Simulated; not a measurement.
**Piezoelectric tensor of BP at 8 GPa (stress–strain coefficients)**

Computed with DFT LDA, scalar-relativistic, plane waves, PAW. Settings: 420 eV plane-wave cutoff, Γ-centred 12×12×8 mesh, fixed occupations. No spin polarisation.

The cell, relaxed at 8 GPa:
```yaml
crystal:
  lattice:
    - [3.11379, 0.00000, 0.00000]
    - [-1.55690, 2.69662, 0.00000]
    - [0.00000, 0.00000, 5.17042]
  atoms:
    - { symbol: B, position: [0.66667, 0.33333, 0.50062] }
    - { symbol: B, position: [0.33333, 0.66667, 0.00062] }
    - { symbol: P, position: [0.66667, 0.33333, 0.87438] }
    - { symbol: P, position: [0.33333, 0.66667, 0.37438] }
```

Other phases may be more stable at this pressure. The bands were filled as in an insulator; under compression the gap may have closed between mesh points.

Q: Give the relaxed-ion proper piezoelectric stress tensor e_iJ (C/m², Voigt columns xx yy zz yz xz xy).

A:
```
x    0.000  0.000  0.000  0.000  0.128  0.000
y    0.000  0.000  0.000  0.128  0.000  0.000
z    0.161  0.161 -0.346  0.000  0.000  0.000
```
Signs follow the orientation of the cell as given.

Q: With the elastic constants (GPa, Voigt order)
```
473.0  89.2  47.7   0.0   0.0   0.0
 89.2 473.0  47.7   0.0   0.0   0.0
 47.7  47.7 536.3   0.0   0.0   0.0
  0.0   0.0   0.0 142.6   0.0   0.0
  0.0   0.0   0.0   0.0 142.6   0.0
  0.0   0.0   0.0   0.0   0.0 191.9
```
find the strain coefficients d = e·C⁻¹ (pC/N).

A:
```
x    0.00  0.00  0.00  0.00  0.90  0.00
y    0.00  0.00  0.00  0.90  0.00  0.00
z    0.35  0.35 -0.71  0.00  0.00  0.00
```

This wurtzite form isn't the usual stable structure of the compound at low pressure.

Cost: 1 run of about 3.6 core-minutes, on Intel Xeon Platinum 8488C (Sapphire Rapids) (shared hosts).